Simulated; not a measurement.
CaF2 with potassium replacing Ca: do the settings matter for the field gradients?

This input was run with an electronic-structure code:

```yaml
crystal:
  lattice:
    - [0.0, 5.462, 5.462]
    - [5.462, 0.0, 5.462]
    - [5.462, 5.462, 0.0]
  atoms:
    - { symbol: K, position: [0.0, 0.0, 0.0], spin: 1.0 }
    - { symbol: Ca, position: [0.0, 0.0, 0.5] }
    - { symbol: Ca, position: [0.0, 0.5, 0.0] }
    - { symbol: Ca, position: [0.0, 0.5, 0.5] }
    - { symbol: Ca, position: [0.5, 0.0, 0.0] }
    - { symbol: Ca, position: [0.5, 0.0, 0.5] }
    - { symbol: Ca, position: [0.5, 0.5, 0.0] }
    - { symbol: Ca, position: [0.5, 0.5, 0.5] }
    - { symbol: F, position: [0.125, 0.125, 0.125] }
    - { symbol: F, position: [0.125, 0.125, 0.625] }
    - { symbol: F, position: [0.125, 0.625, 0.125] }
    - { symbol: F, position: [0.125, 0.625, 0.625] }
    - { symbol: F, position: [0.625, 0.125, 0.125] }
    - { symbol: F, position: [0.625, 0.125, 0.625] }
    - { symbol: F, position: [0.625, 0.625, 0.125] }
    - { symbol: F, position: [0.625, 0.625, 0.625] }
    - { symbol: F, position: [0.375, 0.375, 0.375] }
    - { symbol: F, position: [0.375, 0.375, 0.875] }
    - { symbol: F, position: [0.375, 0.875, 0.375] }
    - { symbol: F, position: [0.375, 0.875, 0.875] }
    - { symbol: F, position: [0.875, 0.375, 0.375] }
    - { symbol: F, position: [0.875, 0.375, 0.875] }
    - { symbol: F, position: [0.875, 0.875, 0.375] }
    - { symbol: F, position: [0.875, 0.875, 0.875] }
magnetization:
  spin_polarized: true
kpoints:
  mp_grid: { grid: [3, 3, 3] }
scf:
  occupations: { method: fermi_dirac, width: 0.01 }
  convergence: { dr2_threshold: 1.0e-09 }
hamiltonian:
  xc: pbe
  pseudopotentials: { kind: paw }
output:
  forces: true
  stress: true
  populations: true
  efg:
    quadrupole_moments_barn: { K: 0.0603, Ca: -0.0408 }
    contact_densities: true
```

It converged. Of its output the block on the nuclei alone is shown, without the SCF iterations, energies, forces and stress (one atom of each set):

```
--- PAW observables at the nuclei: V_zz in 10²¹ V/m², potentials from the cell's mean, atoms counted from 1 ---
  atom   1  K  V_zz =    +0.000000   η = 0.0000   by run symmetry: forbidden   C_q = +0.0000 MHz
            electrostatic potential = -2068.712939 V   contact ρ = 34768.248546 e/Å³   contact ρ_s (e/Å³): all electrons -0.040219, valence -0.019835
  atom   2  Ca V_zz =    -0.319563   η = 0.7641   by run symmetry: allowed   C_q = +0.3153 MHz
            electrostatic potential = -2213.813314 V   contact ρ = 41252.405189 e/Å³   contact ρ_s (e/Å³): all electrons -0.034223, valence -0.035824
  atom   8  Ca V_zz =    +0.000000   η = 0.0000   by run symmetry: forbidden   C_q = -0.0000 MHz
            electrostatic potential = -2213.600806 V   contact ρ = 41252.428447 e/Å³   contact ρ_s (e/Å³): all electrons -0.027308, valence -0.027395
  atom   9  F  V_zz =    +0.946914   η = 0.0000   by run symmetry: allowed
            electrostatic potential = -737.717834 V   contact ρ = 3127.344147 e/Å³   contact ρ_s (e/Å³): all electrons +0.036043, valence +0.175915
  atom  12  F  V_zz =    +0.687289   η = 0.0000   by run symmetry: allowed
            electrostatic potential = -737.362345 V   contact ρ = 3126.711006 e/Å³   contact ρ_s (e/Å³): all electrons +0.010670, valence +0.056724
```

Task: Can these gradients be trusted, and how do they compare with a run on standard settings?

Result: They agree with the standard run. Against the standard input the change is `scf.convergence.dr2_threshold`: not typed → 1e-09. A site carries the number of its first atom; V_zz in 10²¹ V/m².

| site | atom | V_zz standard | η standard | V_zz here | η here |
| --- | --- | --- | --- | --- | --- |
| K | 1 | 0.00 | – | 0.00 | – |
| Ca2 | 2 | -0.32 | 0.76 | -0.32 | 0.76 |
| F9 | 9 | 0.95 | 0.00 | 0.95 | 0.00 |
| F12 | 12 | 0.69 | 0.00 | 0.69 | 0.00 |

All printed values agree. Other sites without a gradient aren't listed. SCF iterations: 18 and 18.

On the reference run: The defect repeats with the cell of 24 atoms, so it feels its images: sites between two images don't show the values beside a lone defect, and zeros or small values of η there can come from the images' arrangement. The defect cell has no gap above 0.1 eV on its mesh, so the values can hang on the smearing and the k-mesh. The run lost most of its start moments on K; a state with other moments may lie lower. The neighbours have not yet relaxed around the defect (largest force 1.2 eV/Å), so a real crystal will differ.

Of two timed runs behind this (inputs of 24 atoms), the shorter needed 29 s of wall time and the longer 39 s, on one thread of Intel Xeon 6975P-C (Granite Rapids). Launch command: `dft run input.yaml --threads 1 --pin off --max-ram 3072MiB --backend cpu --events-out ev --progress --plain --runs-dir out`. The hosts were shared, and the program was a development build.
